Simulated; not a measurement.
HfS: what changed settings do

All trials start from this input:

```yaml
crystal:
  lattice:
    - [3.3851959966, 0.0, 0.0]
    - [-1.6925979983, 2.9316657298, 0.0]
    - [0.0, 0.0, 3.42923596]
  atoms:
    - { symbol: Hf, position: [0.0, 0.0, 0.0] }
    - { symbol: S, position: [0.66666667, 0.33333333, 0.5] }
basis:
  ecutwfc: 420
kpoints:
  mp_grid: { grid: [6, 6, 4] }
hamiltonian:
  xc: pbe
scf:
  occupations: { method: gaussian, width: 0.1 }
output:
  forces: true
  stress: true
  eigenvalues: true
```

Command:

```bash
dft run input.yaml --threads 1 --pin off --max-ram 1331MiB --backend cpu --events-out ev --progress --plain --runs-dir out
```

The run converges in 6 SCF iterations on 21 irreducible k-points: pressure 2.29 GPa, no gap.

The inputs are trials, many of them unsound on purpose. Their numbers show the effect of the settings and aren't properties of the material. Each trial's input is given as a difference from the reference's; energies are extrapolated to zero smearing where there is one, and pressure is positive in compression.

**Question.** Trial 1:

```diff
 scf:
-  occupations: { method: gaussian, width: 0.1 }
+  occupations: { method: cold }
+  mixing: { beta: 0.058, ndim: 2 }
+  max_iter: 61
```

How does this run end?

**Answer.** The run converges in 10 SCF iterations on 21 irreducible k-points: energy 0.14 meV per atom above the reference, pressure 2.29 GPa, no gap.

**Question.** Trial 2:

```diff
 basis:
-  ecutwfc: 420
+  ecutwfc: 30
 kpoints:
-  mp_grid: { grid: [6, 6, 4] }
+  mp_grid: { grid: [6, 6, 6] }
 scf:
+  mixing: { algorithm: broyden, ndim: 6, preconditioner: local_kerker }
+  max_iter: 86
```

What does the program give?

**Answer.** The program refuses the input:

```text
Error: inconsistent input (basis.ecutwfc, kpoints): the smallest per-k basis holds n_pw = 8 plane waves (k-point 15, counted from 0 among those solved) but the deck needs at least 17 band(s) per channel, and no run solves more bands than the smallest per-k basis has plane waves …
```

Next try, with these keys changed back:

```diff
 basis:
-  ecutwfc: 30
+  ecutwfc: 420
```

The run converges in 7 SCF iterations on 28 irreducible k-points: energy 10.2 meV per atom below the reference, pressure 2.13 GPa, no gap.

**Question.** Trial 3:

```diff
 scf:
+  lower_state_search: standard
+  n_extra_bands: 0
+  max_iter: 97
```

How does this run end?

**Answer.** The program refuses the input:

```text
Error: inconsistent input (scf.n_extra_bands, scf.occupations.method): n_bands = 16 leaves no empty band above the 16 bands per channel that the deck's 32 electrons occupy, and the occupations search for the Fermi level (a smearing at a finite width, or tetrahedra): a level found among occupied bands alone can fill a metal as an insulator …
```

Next try, with these keys changed back:

```diff
 scf:
-  n_extra_bands: 0
```

The run converges in 6 SCF iterations on 21 irreducible k-points: the reference's energy to 0.01 meV per atom, pressure 2.29 GPa, no gap.

**Question.** Trial 4:

```diff
 hamiltonian:
+  hubbard: { sites: [{ species: Hf, l: d, u_eff: 5.7 }] }
 scf:
+  n_extra_bands: 12
```

How does this run end?

**Answer.** The run converges in 9 SCF iterations on 21 irreducible k-points: pressure 10.41 GPa, no gap. It warns that the count of filled bands differs between k-points. Under a U the state reached may not be the lowest.

**Question.** Trial 5:

```diff
 kpoints:
-  mp_grid: { grid: [6, 6, 4] }
+  mp_grid: { grid: [3, 3, 2] }
 scf:
+  n_extra_bands: 8
```

What does the program give?

**Answer.** The run converges in 6 SCF iterations on 6 irreducible k-points: energy 49.3 meV per atom above the reference, pressure 2.16 GPa, no gap.

**Question.** Trial 6 (strained):

```diff
 crystal:
   lattice:
-    - [3.3851959966, 0.0, 0.0]
-    - [-1.6925979983, 2.9316657298, 0.0]
-    - [0.0, 0.0, 3.42923596]
+    - [3.5759356619, 0.0533499032, 0.0972016115]
+    - [-1.7417654595, 2.8249327841, -0.2078559588]
+    - [0.0984661632, -0.186284368, 3.4189995988]
 kpoints:
-  mp_grid: { grid: [6, 6, 4] }
+  mp_grid: { kspacing: 0.71 }
 scf:
-  occupations: { method: gaussian, width: 0.1 }
+  occupations: { method: tetrahedron }
+  max_iter: 80
+  convergence: { dr2_threshold: "1e-9 eV" }
```

What does the program give?

**Answer.** The run converges in 8 SCF iterations on 19 irreducible k-points: energy 198 meV per atom above the reference, pressure 3.79 GPa, largest force 1.038 eV/Å, gap on the sampled k-points 0.29 eV (the reference is a metal, so it comes from the sampling or the changed settings). It warns that the printed bands weren't solved further after the SCF; that the SCF threshold is loose for the stress; that forces and stress under tetrahedra may miss the energy's slope.

Wall-clock times with 2 atoms in the input, where recorded: PBE single point (6 runs), 1.9 to 4.5 s each; PBE+U single point, 6.9 s. They ran on one thread (processor not recorded). Each time covers all that its run computed. The program was a development build.
